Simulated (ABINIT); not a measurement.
The system is LaSe.

```
La Se
1.0
     0.00000    3.03000    3.03000
     3.03000    0.00000    3.03000
     3.03000    3.03000    0.00000
La Se
1 1
Direct
  0.00000 0.00000 0.00000
  0.50000 0.50000 0.50000
```

Base run:

```yaml
Program: ABINIT 10.8.3 (patched build)
Functional: PBEsol
Potentials_or_basis: JTH PAW PBE v2.0
Cutoff: 680 eV
k_mesh: 8 × 8 × 8
Occupations: fermi-dirac, width 0.05 eV
Spin: no spin polarisation
```

Its results: band gap on the k mesh none (metal or under the smearing width); pressure -1.3 GPa.

Question: After a change of settings the same cell gave: band gap on the k mesh none (metal or under the smearing width); pressure 3.1 GPa. Which change was it?
A. functional from PBEsol to PBE; k mesh from 8 × 8 × 8 to 5 × 5 × 5
B. k mesh from 8 × 8 × 8 to 6 × 6 × 6
C. functional from PBEsol to LDA-PZ; potentials or basis from JTH PAW PBE v2.0 to JTH PAW LDA v2.0
D. functional from PBEsol to revPBE

Answer: D.

revPBE binds less tightly than PBEsol, so the same cell stands under more pressure.

Caveats: the PAW data sets were made with another functional, which shifts forces and pressure a little; spin-orbit coupling is left out, which moves the levels of the heavy elements.

Timing: 9 timed runs behind this (inputs of 2 atoms) needed 17 s to 3.1 min of wall time each (median 2.3 min), on one thread of Arm Neoverse V1. Among them: PBE single point, 17 s; LDA-PZ band structure, 2.1 min; revPBE band structure, 2.3 min; PBE band structure, 3.1 min. Each time covers all that its run computed. The hosts were shared, so the times are rough.
